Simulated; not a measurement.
Geometry optimisation: input, command and trajectory.

```yaml
crystal:
  lattice:
    - [4.5138340786, 0.0, 0.0]
    - [0.0, 4.9074164511, 0.0]
    - [0.0, 0.0, 2.9578181959]
  atoms:
    - { symbol: B, position: [0.0, 0.0, 0.0] }
    - { symbol: B, position: [0.5, 0.5, 0.5] }
    - { symbol: Pd, position: [0.2440815106, 0.3462809922, 0.0] }
    - { symbol: Pd, position: [0.7559184894, 0.6537190078, 0.0] }
    - { symbol: Pd, position: [0.7440815106, 0.1537190078, 0.5] }
    - { symbol: Pd, position: [0.2559184894, 0.8462809922, 0.5] }
basis:
  ecutwfc: 420
kpoints:
  mp_grid: { grid: [8, 8, 12] }
hamiltonian:
  xc: pbesol
scf:
  occupations: { method: gaussian, width: 0.1 }
output:
  forces: true
  stress: true
  eigenvalues: true
relax:
  adjacent_minimum: "off"
  f_tol: 0.01
  max_steps: 30
  cell: { stress_tol: 0.1, fix: [volume] }
```

```bash
dft run input.yaml --threads 1 --pin off --max-ram 2560MiB --backend cpu --events-out ev --progress --plain --runs-dir out
```

Level of theory: DFT PBEsol, scalar-relativistic, plane waves, PAW.

The volume is held at 0.88 times that of the relaxed cell.

Of 4 frames 3 are shown, positions in Å and forces in eV/Å; the SCF threshold varies from step to step. Steps run on the plane waves of an earlier cell, with a Pulay correction in the pressure. The basis is chosen afresh for the last frame, the zero of the energies, and at times for earlier ones too; energy and pressure can step there, also at an unchanged geometry. Where two frames share a geometry here, they differ by under 2 meV/atom and 0.3 GPa.

```xyz
6
Lattice="4.5138 0.0000 0.0000 0.0000 4.9074 0.0000 0.0000 0.0000 2.9578" Properties=species:S:1:pos:R:3:forces:R:3 pbc="T T T" step=1 free_energy_over_end_meV_per_atom=0.54 pressure_GPa=35.52
B     0.0000    0.0000    0.0000    0.0000    0.0000    0.0000
B     2.2569    2.4537    1.4789    0.0000    0.0000    0.0000
Pd    1.1017    1.6993    0.0000   -0.1243   -0.0205    0.0000
Pd    3.4121    3.2081    0.0000    0.1243    0.0205    0.0000
Pd    3.3587    0.7544    1.4789   -0.1243    0.0205    0.0000
Pd    1.1552    4.1531    1.4789    0.1243   -0.0205    0.0000
6
Lattice="4.5173 0.0000 0.0000 0.0000 4.9144 0.0000 0.0000 0.0000 2.9513" Properties=species:S:1:pos:R:3:forces:R:3 pbc="T T T" step=2 free_energy_over_end_meV_per_atom=0.12 pressure_GPa=35.26
B     0.0000    0.0000    0.0000    0.0000    0.0000    0.0000
B     2.2587    2.4572    1.4757    0.0000    0.0000    0.0000
Pd    1.0955    1.7033    0.0000   -0.0473   -0.0162    0.0000
Pd    3.4219    3.2111    0.0000    0.0473    0.0162    0.0000
Pd    3.3541    0.7539    1.4757   -0.0473    0.0162    0.0000
Pd    1.1632    4.1605    1.4757    0.0473   -0.0162    0.0000
6
Lattice="4.5277 0.0000 0.0000 0.0000 4.9184 0.0000 0.0000 0.0000 2.9422" Properties=species:S:1:pos:R:3:forces:R:3 pbc="T T T" step=4 free_energy_over_end_meV_per_atom=0.00 pressure_GPa=35.05
B     0.0000    0.0000    0.0000    0.0000    0.0000    0.0000
B     2.2639    2.4592    1.4711    0.0000    0.0000    0.0000
Pd    1.0930    1.7044    0.0000   -0.0029    0.0030    0.0000
Pd    3.4347    3.2140    0.0000    0.0029   -0.0030    0.0000
Pd    3.3569    0.7548    1.4711   -0.0029   -0.0030    0.0000
Pd    1.1708    4.1635    1.4711    0.0029    0.0030    0.0000
```

It took 100 s on 1 thread of Arm Neoverse V1, with other jobs on the host, peak memory 0.61 GiB.